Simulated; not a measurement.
Crystal: AlAu2.

```
Au Al
1.0
    -1.67151    1.67151    4.39908
     1.67151   -1.67151    4.39908
     1.67151    1.67151   -4.39908
Au Al
2 1
Direct
  0.34373 0.34373 0.00000
  0.65627 0.65627 0.00000
  0.00000 0.00000 0.00000
```

The cell comes from a database or a generator and needn't be the stable form of this composition.

Base run:

| Property | Result |
| --- | --- |
| Program | unnamed code |
| Functional | LDA |
| Potentials or basis | all-electron LAPW, scalar-relativistic |
| Cutoff | 257 eV (chosen from the basis error) |
| Basis error allowed | 0.002 eV/atom |
| k mesh | 11 × 11 × 11 |
| Occupations | fermi-dirac, width 0.05 eV |
| Spin | no spin polarisation |

Its results: pressure -6.0 GPa; largest force 0.024 eV/Å.

The run is repeated on the same cell with these changes: functional from LDA to r2SCAN. What comes out?

Pressure 0.0 GPa; largest force 0.007 eV/Å.

Wall time of the runs with 3 atoms in the input: LDA band structure, 51 s; r2SCAN band structure, 56 s. They ran on 2 threads of Arm Neoverse V2. Each time covers all that its run computed. The hosts were shared, so the times are rough. The program was a development build.
